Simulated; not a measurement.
# RbHS (Amm2), axial (c/a) deformation path

Computed with an electronic-structure code, DFT PBEsol, scalar-relativistic, plane waves, PAW. The runs took a 420 eV cutoff, a Γ-centred 10×8×8 mesh and Gaussian smearing (0.05 eV). No spin polarisation. Energies are free energies at this smearing, counted from the undisturbed cell; pressure is positive in compression.

The undisturbed cell (as given, not relaxed at this level; it stands at -1.6 GPa, and it needn't be the usual structure):

```yaml
crystal:
  lattice:
    - [3.32167, 0.00000, 0.00000]
    - [0.00000, 3.08797, 3.13446]
    - [0.00000, -3.08797, 3.13446]
  atoms:
    - { symbol: Rb, position: [0.00000, 0.62855, 0.62855] }
    - { symbol: H, position: [0.00000, 0.09791, 0.09791] }
    - { symbol: S, position: [0.50000, 0.14154, 0.14154] }
```

At fixed volume and fractional coordinates, lengths along (0.000, 0.000, 1.000) are scaled against those across it; ρ is that ratio over its starting value.

```csv
ρ,ΔE (meV/atom),pressure (GPa),gap on the mesh (eV)
0.850,?,?,0.81
0.920,15.7,-2.3,1.25
0.960,3.9,-2.1,1.40
1.000,0.0,-1.6,1.48
1.050,4.5,-0.9,1.55
1.100,18.1,0.0,?
1.200,67.4,2.2,1.46
```

Problem. Give the withheld values.

Solution. ΔE (meV/atom) at ρ = 0.850: 59.3; pressure (GPa) at ρ = 0.850: -2.4; gap on the mesh (eV) at ρ = 1.100: 1.58.

Timing: 7 of the runs behind this (PBEsol single point; inputs of 3 atoms) needed 5.1 to 5.5 s of wall time each (median 5.2 s), on one thread (processor not recorded). The program was a development build.
